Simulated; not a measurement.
## InBi, one cell by several methods

```
CELL_PARAMETERS angstrom
4.85884 0.00000 0.00000
0.00000 4.85884 0.00000
0.00000 0.00000 5.17545
ATOMIC_POSITIONS crystal
In 0.00000 0.50000 0.50486
In 0.50000 0.00000 0.49514
Bi 0.50000 0.50000 0.00000
Bi 0.00000 0.00000 0.00000
```

Atom numbers follow the list: In1, In2, Bi3, Bi4.

Structure from Materials Project entry mp-569765 (possibly hypothetical), not relaxed further.

Spin–orbit coupling is left out, though it moves levels of the heavy atoms by tenths of an eV or more.

Levels of theory: DFT, PBE, PAW with the program's default frozen-core files, scalar-relativistic; DFT, PBE, all-electron PAW with datasets made for the crystal, scalar-relativistic; DFT, PBE, all-electron LAPW, scalar-relativistic.

For PAW: a Γ-centred 9×9×8 k mesh, Fermi–Dirac smearing of 0.08 eV, cutoff 420 eV, no spin polarisation. The crystal-made all-electron datasets (AE datasets) take a cutoff of 260 eV at this cell. LAPW targets a basis error of 1 meV/atom. The runs share mesh, smearing and spin set-up. Plane-wave (PAW) pressures include the program's estimate of the Pulay term.

Stress and pressure are positive in compression.

Spin–orbit coupling is left out, which moves gradients at and beside heavy atoms by some per cent and at worst by a factor of two.

In a metal, gradients converge slowly with the k mesh: the values move by tens of per cent from one mesh to another, at times in sign, so only the comparison on one mesh counts.

Levels count from the Fermi level.

```csv
quantity,PAW,AE datasets,LAPW
pressure (GPa),-0.02,0.00,0.00
stress xx (GPa),0.18,0.20,0.20
stress zz (GPa),-0.41,-0.40,-0.40
"force on In1, z (eV/Å)",-0.026,-0.026,-0.026
highest filled level at Z (eV),-0.188,-0.187,-0.187
lowest empty level at Z (eV),1.059,1.060,1.060
highest filled level at A (eV),-3.688,-3.689,-3.688
lowest empty level at A (eV),4.296,4.296,4.296
highest filled level at X (eV),-0.247,-0.246,-0.246
lowest empty level at X (eV),3.336,3.336,3.336
field gradient Vzz at In1 (10²¹ V/m²),-0.59,-0.61,–
field gradient Vzz at Bi3 (10²¹ V/m²),-12.16,-12.20,–
```

Cost: 3 timed runs behind this (inputs of 4 atoms) needed 40 s to 2 min of wall time each, on one thread (processor not recorded). The program was a development build.
